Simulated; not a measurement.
## TaV2 at several levels of theory

One geometry, relaxed with PBE, and single points on it; plane waves with PAW potentials, scalar-relativistic unless the row names spin-orbit coupling. Collinear spin, which adds to the cost, in r2SCAN (no moment survived); no spin polarisation in PBE, PBEsol. Meshes are on the primitive cell of 6 atoms. Gaps are the least over mesh and band path; pressure is positive in compression. Smearing is Gaussian, 0.10 eV.

```
CELL_PARAMETERS angstrom
0.00000 3.56666 3.56666
3.56666 0.00000 3.56666
3.56666 3.56666 0.00000
ATOMIC_POSITIONS crystal
Ta 0.50000 0.50000 0.50000
Ta 0.75000 0.75000 0.75000
V 0.12500 0.12500 0.12500
V 0.62500 0.12500 0.12500
V 0.12500 0.12500 0.62500
V 0.12500 0.62500 0.12500
```

```tsv
level	cutoff (eV)	k mesh	gap (eV)	pressure (GPa)	rough cost with bands (core-min)
PBE	420	8×8×8	0	0.0	0.9
```

**Question.** What do r2SCAN, PBEsol give on the same cell?

**Answer.**
| level | cutoff (eV) | k mesh | gap (eV) | pressure (GPa) | rough cost with bands (core-min) |
| --- | --- | --- | --- | --- | --- |
| r2SCAN | 500 | 8×8×8 | 0 | -2.7 | 3 |
| PBEsol | 420 | 8×8×8 | 0 | -6.9 | 0.9 |

Spin-orbit coupling is left out except in a row that names it, which matters for the bands of heavy elements.